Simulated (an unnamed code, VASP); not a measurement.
# Si3N4 in VASP and in the unnamed code

```
Si N
1.0
     7.79100    0.00000    0.00000
    -3.89550    6.74720    0.00000
     0.00000    0.00000    5.64920
Si N
12 16
Cartesian
  -1.3525 3.4547 3.8530
  1.5799 3.8486 3.8530
  -0.2274 6.1911 3.8530
  3.6681 0.5561 1.0284
  2.5430 3.2925 1.0284
  5.4754 2.8986 1.0284
  1.3227 1.1299 2.6795
  6.1511 0.5805 2.6795
  4.2127 5.0367 2.6795
  0.3172 1.7105 5.5041
  -2.5728 5.6173 5.5041
  2.2556 6.1667 5.5041
  0.0000 0.0000 2.6837
  0.0000 0.0000 -0.1409
  0.0000 4.4981 3.5322
  3.8955 2.2491 0.7076
  2.7314 4.1162 2.5694
  2.8605 0.3074 2.5694
  6.0945 2.3236 2.5694
  2.1990 4.4236 5.3940
  -1.1641 2.6310 5.3940
  -1.0350 6.4398 5.3940
  1.2140 2.1505 4.0717
  5.3216 -0.0239 4.0717
  5.1509 4.6206 4.0717
  1.2554 2.1266 1.2471
  -2.6815 4.5967 1.2471
  1.4261 6.7711 1.2471
```

Alike in both runs: functional PBE; k mesh 4 × 4 × 5; occupations fermi-dirac, width 0.02 eV; no spin polarisation.

The unnamed code relaxed the structure, and its values are those at the end. VASP's run is a single point on that final structure, the one shown.

|  | VASP | unnamed code |
| --- | --- | --- |
| version | VASP 6.6.1 | unnamed code |
| potentials or method | VASP PAW PBE potentials, release 64 (Si, N) | plane-wave PAW, scalar-relativistic |
| plane-wave cutoff (eV) | 520 | 420 |
| valence electrons in the cell | 128 | 128 |

```csv
,VASP,unnamed code,unnamed code less VASP
gap on the k mesh at the Fermi level (eV),4.67,4.68,+0.007
pressure (GPa),1.4,1.7,+0.29
rms of the force components (eV/Å),0.007,0.004,-0.0028
```

The unnamed code warned: «stress_scf_threshold_loose».

Caveats: an odd mesh through Γ misses points on the zone boundary, where band edges often lie.

Run times:

- unnamed code: 250 s of wall time on 1 thread of an Arm Neoverse V1, started by `dft run input.yaml --threads 1 --pin off --max-ram 2560MiB --backend cpu --events-out ev --progress --plain --runs-dir out`.

Each time is that of a single run on a shared host, so it is rough. The unnamed code's time covers its whole relaxation, of 5 steps. The unnamed code was a development build.
